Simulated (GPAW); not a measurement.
The system is CSO.

```
CELL_PARAMETERS angstrom
2.60072 -3.62786 0.00000
2.60072 3.62786 0.00000
-0.93099 0.00000 4.14162
ATOMIC_POSITIONS crystal
S 0.31168 0.31168 0.99850
O 0.78374 0.78374 0.43643
C 0.58039 0.58039 0.24835
```

The cell comes from a database or a generator and needn't be the stable form of this composition.

Base run:

* Program: GPAW 26.7.0
* Functional: HSE06
* Potentials or basis: GPAW PAW data sets (gpaw-data 1.2.1)
* Cutoff: 600 eV
* Basis: pw
* k mesh: 4 × 4 × 4
* Occupations: fermi-dirac, width 0.05 eV
* Spin: no spin polarisation

Its results: band gap on the k mesh 6.24 eV, indirect (least direct gap 6.34 eV); largest force 2.155 eV/Å.

Q: The run is repeated on the same cell with these changes: functional from HSE06 to r2SCAN; cutoff from 600 eV to 800 eV. What comes out?

A: Band gap on the k mesh 5.37 eV, indirect (least direct gap 5.46 eV); largest force 1.473 eV/Å.

HSE06 gives the wider gap, since exact exchange removes part of the self-interaction.

Caveats: the PAW data sets were made with another functional, which shifts forces and pressure a little; exact exchange converges slowly with the k mesh, and this mesh is small (some runs).

Not every run made on this cell is shown here.

Wall times with 3 atoms in the input: r2SCAN band structure, 2.5 min on one thread; HSE06 single point, 32 min on 8 MPI ranks. They ran on Intel Xeon 6975P-C (Granite Rapids). The times give a sense of scale, and aren't a controlled comparison. The hosts were shared with other jobs, which can slow a run.
